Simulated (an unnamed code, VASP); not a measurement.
## TiH in VASP and in the unnamed code

Contents of POSCAR:

```
TiH
1.0
    2.9474928546      0.0000000000      0.0000000000
    0.0000000000      2.9474928546      0.0000000000
    0.0000000000      0.0000000000      4.5681404800
Ti H
2 2
Direct
    0.0000000000      0.5000000000      0.0000000000
    0.5000000000      0.0000000000      0.5000000000
    0.0000000000      0.0000000000      0.7500000000
    0.0000000000      0.0000000000      0.2500000000
```

File INCAR.step1:

```
ALGO = Normal
EDIFF = 1E-5
ENCUT = 520
GGA = PE
ISIF = 2
ISMEAR = -1
LASPH = T
LCHARG = F
LREAL = F
LWAVE = T
NBANDS = 21
NELM = 60
PREC = Accurate
SIGMA = 0.05
```

The input INCAR.step2:

```
AEXX = 0.4
ALGO = Normal
EDIFF = 1E-6
ENCUT = 520
GGA = PE
HFSCREEN = 0.2
ISIF = 2
ISMEAR = -1
ISTART = 1
LASPH = T
LCHARG = F
LHFCALC = T
LREAL = F
LWAVE = F
NBANDS = 21
NELM = 60
PREC = Accurate
PRECFOCK = Fast
SIGMA = 0.05
```

KPOINTS

```
k-points
0
Gamma
  5 5 3
```

The input input.yaml:

```yaml
crystal:
  lattice:
    - [2.9474928546, 0.0, 0.0]
    - [0.0, 2.9474928546, 0.0]
    - [0.0, 0.0, 4.56814048]
  atoms:
    - { symbol: Ti, position: [0.0, 0.5, 0.0] }
    - { symbol: Ti, position: [0.5, 0.0, 0.5] }
    - { symbol: H, position: [0.0, 0.0, 0.75] }
    - { symbol: H, position: [0.0, 0.0, 0.25] }
hamiltonian:
  xc: { exchange: pbe, correlation: pbe, exx: { coeff: 0.4, omega: 0.2 } }
  pseudopotentials: { kind: paw }
kpoints:
  mp_grid: { grid: [5, 5, 3] }
scf:
  occupations: { method: fermi_dirac, width: 0.05 }
output:
  forces: true
  stress: true
  eigenvalues: true
```

The cell comes from a database or a generator and needn't be the stable form of this composition.

Alike in both runs: task single point; functional HSE(alpha, omega); k mesh 5 × 5 × 3; occupations fermi-dirac, width 0.05 eV; no spin polarisation.

|  | VASP | unnamed code |
| --- | --- | --- |
| version | VASP 6.6.1 | unnamed code |
| potentials or method | VASP PAW PBE potentials, release 64 (Ti_sv, H) | unnamed-code PAW |
| plane-wave cutoff (eV) | 520 | 420 |
| valence electrons in the cell | 26 | 26 |

```csv
,VASP,unnamed code,unnamed code less VASP
gap on the k mesh at the Fermi level (eV),none,none,-
pressure (GPa),-4.7,-4.4,+0.30
largest component of the traceless stress (GPa),1.94,1.89,-0.056
```

A gap of «none» marks a metal or a gap that the smearing closes.

Caveats: the k mesh is coarse (spacing up to 0.46 Å⁻¹), so the values aren't converged, least of all with exact exchange; the PAW data sets were made with another functional, which shifts forces and pressure a little (VASP); the PAW data sets come from PBE, with cores solved anew for the run's functional, which leaves a small shift of forces and pressure (unnamed code); the thresholds are loose for stress (unnamed code).

Time and hardware:

|  | VASP | unnamed code |
| --- | --- | --- |
| wall time | not given | 11 s |
| run on | 1 core | 2 threads |
| processor | Intel Xeon Platinum 8488C (Sapphire Rapids) | AMD EPYC 7R13 (Zen 3) |
| GPUs | none | 1 NVIDIA H100 GPU |
| launch command | `mpirun -np 1 vasp_std > vasp.out` | not recorded |

Each time is that of a single run on a host shared with other jobs, which can slow it. A time includes anything else that the run computed. The unnamed code was a development build. These times show the scale of the cost.
